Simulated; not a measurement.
# HgTe (Fm-3m)

Computed with an electronic-structure code, DFT r2SCAN, scalar-relativistic, plane waves, PAW.

Settings: cutoff 500 eV, Γ-centred mesh 12×12×12 on the computed 2-atom cell, Gaussian smearing of 0.10 eV; no spin polarisation.

The structure is relaxed at this level of theory with its symmetry kept. This rock-salt form isn't the usual stable structure of the compound.

The structure is cubic, space group Fm-3m (No. 225). The conventional cell has a = 6.094 Å, b = 6.094 Å, c = 6.094 Å, α = 90.00°, β = 90.00°, γ = 90.00°. Around Hg (site symmetry m-3m) lie 6 Te at 3.05 Å. Te (site symmetry m-3m) has 6 Hg at 3.05 Å as nearest neighbours.

```
Volume per atom                                                                       : 190.9 bohr³
Formation energy from the elements' standard states (Br, Hg as crystals; uncorrected) : -0.051 eV/atom
Generalised Kohn–Sham band gap                                                        : none (metal)
Density of states at the Fermi level                                                  : 1.22 states/eV per cell
Löwdin character within 0.5 eV of the Fermi level                                     : Te 5p 78 %, Hg 6s 11 %, unprojected 5 %
Bulk modulus                                                                          : 53 GPa
Its pressure derivative                                                               : 5.4
Bader charges (e)                                                                     : Hg (1 in the cell) 0.17, Te (1 in the cell) -0.17
```

Spin-orbit coupling is left out, which matters for the bands of heavy elements.

Cost: 6 runs of about 3.5 core-minutes in all, on Intel Xeon Processor @ 2.50GHz (Skylake/Cascade Lake) (shared hosts).